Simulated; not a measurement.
# NaTiO2 under changes of volume

One of the cells (10.613 Å³/atom); the others are scaled copies at fixed shape and fractional positions:

```
Ti Na O
1.0
     1.50659    0.86983    5.39905
    -1.50659    0.86983    5.39905
     0.00000   -1.73966    5.39905
Ti Na O
1 1 2
Direct
  0.50000 0.50000 0.50000
  0.00000 0.00000 0.00000
  0.23620 0.23620 0.23620
  0.76380 0.76380 0.76380
```

The cell comes from a database or a generator and needn't be the stable form of this composition.

* Program: an electronic-structure code
* Functional: r2SCAN
* Potentials or basis: built-in PAW
* Cutoff: 500 eV (not typed: the program's choice for these potentials)
* k mesh: 10 × 10 × 10
* Occupations: fermi-dirac, width 0.05 eV
* Spin: no spin polarisation

| volume (Å³/atom) | energy over the lowest point (meV/atom) | pressure (GPa) | largest force (eV/Å) |
| --- | --- | --- | --- |
| 9.976 | 13.20 | 9.3 | 0.707 |
| 10.188 | 3.91 | 5.0 | 0.474 |
| 10.401 | 0.00 | 1.1 | 0.259 |
| 10.613 | 0.93 | -2.3 | 0.059 |
| 10.825 | 6.19 | -5.4 | 0.126 |
| 11.038 | 15.35 | -8.2 | 0.298 |
| 11.250 | ? | ? | ? |

Problem. What does the run at 11.250 Å³/atom give?

Solution. Energy over the lowest point 28.01 meV/atom; pressure -10.7 GPa; largest force 0.457 eV/Å.

Worked out: A Birch-Murnaghan fit of order 3 (a polynomial in V^(-2/3)) to the other rows has its minimum at 10.46 Å³/atom with B0 = V·E''(V) = 174 GPa and B' = 4.5 at fixed shape and positions, which overstates the stiffness. It gives 27.94 meV/atom at 11.250 Å³/atom, against the run's 28.01, and -dE/dV = -10.7 GPa, against -10.7.

Energies are extrapolated to zero smearing.

Caveats: an odd number of electrons without spin polarisation forces a metal; a magnetic or distorted state may lie lower; the PAW data sets come from PBE, with cores solved anew for the run's functional, which leaves a small shift of forces and pressure.

Time and hardware: 7 timed runs behind this (r2SCAN single point; inputs of 4 atoms) took 6.2 to 9 s of wall time each (median 7 s), on 2 threads of Arm Neoverse V2. Launch command: `dft run input.yaml --threads 2 --pin off --max-ram 5632MiB --backend cpu --events-out ev --progress --plain --runs-dir out`. The hosts were shared with other jobs. The program was a development build.
